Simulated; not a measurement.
MnPt, 2 atoms in the cell. Symmetry: P4/mmm, No. 123, tetragonal system. Conventional cell: a = 2.830 Å, b = 2.830 Å, c = 3.660 Å, α = 90.00°, β = 90.00°, γ = 90.00°. Pt (site symmetry 4/mmm) has 8 Mn at 2.71 Å and 4 Pt at 2.83 Å as nearest neighbours. Around Mn (site symmetry 4/mmm) lie 8 Pt at 2.71 Å and 4 Mn at 2.83 Å. 

- Program: an electronic-structure code
- Task: single point
- Functional: PBEsol
- Potentials or basis: built-in PAW
- Cutoff: 420 eV (not typed: the program's choice for these potentials)
- k mesh: 9 × 9 × 7
- Occupations: fermi-dirac, width 0.05 eV
- Spin: collinear spin, ferromagnetic start
- Starting moments: [0.0, 4.0] μB

Potentials or basis: built-in PAW.

Launch:

```sh
$ dft run input.yaml --threads 2 --pin off --max-ram 5632MiB --backend cpu --events-out ev --progress --plain --runs-dir out
```

Hardware: 2 threads of Arm Neoverse V1, with other jobs on the host.

Problem. Estimate the wall time of this run.

Solution. Wall time 4.9 s on 2 threads of Arm Neoverse V1, with other jobs on the host, peak memory 0.37 GiB. Counts: scf iterations 13, plane waves 545, k points 60, bands 23.
